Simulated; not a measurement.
The system is CaMn2P2.

```
Mn Ca P
1.0
     3.79455    0.00000    0.00000
    -1.89728    3.28618    0.00000
     0.00000    0.00000    6.78174
Mn Ca P
2 1 2
Direct
  0.66667 0.33333 0.38335
  0.33333 0.66667 0.61665
  0.00000 0.00000 0.00000
  0.33333 0.66667 0.28199
  0.66667 0.33333 0.71801
```

The cell is a database's computed one.

Alike in all runs: program unnamed; functional PBEsol; potentials or basis built-in PAW; cutoff 420 eV (not typed: the program's choice for these potentials); k mesh 6 × 6 × 3; occupations fermi-dirac, width 0.05 eV.

The same cell was started in several ways:

```csv
start,free energy over the lowest (meV/atom),net moment (μB),site or absolute moments (μB),gap
"collinear spin, antiferromagnetic start of up to 4 μB",1.8,0.00,"Mn +2.29, -2.29; Ca -0.00; P -0.02, +0.02",none (metal or under the smearing width)
"collinear spin, ferrimagnetic start of up to 4 μB",1.8,0.00,"Mn +2.29, -2.29; Ca +0.00; P -0.02, +0.02",none (metal or under the smearing width)
"collinear spin, ferromagnetic start of up to 4 μB",0.0,3.74,Mn +1.80; Ca -0.01; P -0.08,none (metal or under the smearing width)
"collinear spin, random start of up to 1.98 μB",1.8,0.00,"Mn -2.29, +2.29; Ca -0.00; P +0.02, -0.02",none (metal or under the smearing width)
no spin polarisation,69.1,-,-,none (metal or under the smearing width)
```

Allowing spin polarisation gains 69 meV/atom. A still lower state may exist.

Caveats: forces of over 1 eV/Å show positions far from the minimum, so gaps and moduli don't describe the material at rest (some runs).

Run times: 5 timed runs behind this (PBEsol single point; inputs of 5 atoms) took 1.5 to 9.8 s of wall time each (median 7.7 s), on 2 threads of Arm Neoverse V2. Launch command: `dft run input.yaml --threads 2 --pin off --max-ram 5632MiB --backend cpu --events-out ev --progress --plain --runs-dir out`. The hosts were shared, so the times are rough. The program was a development build.
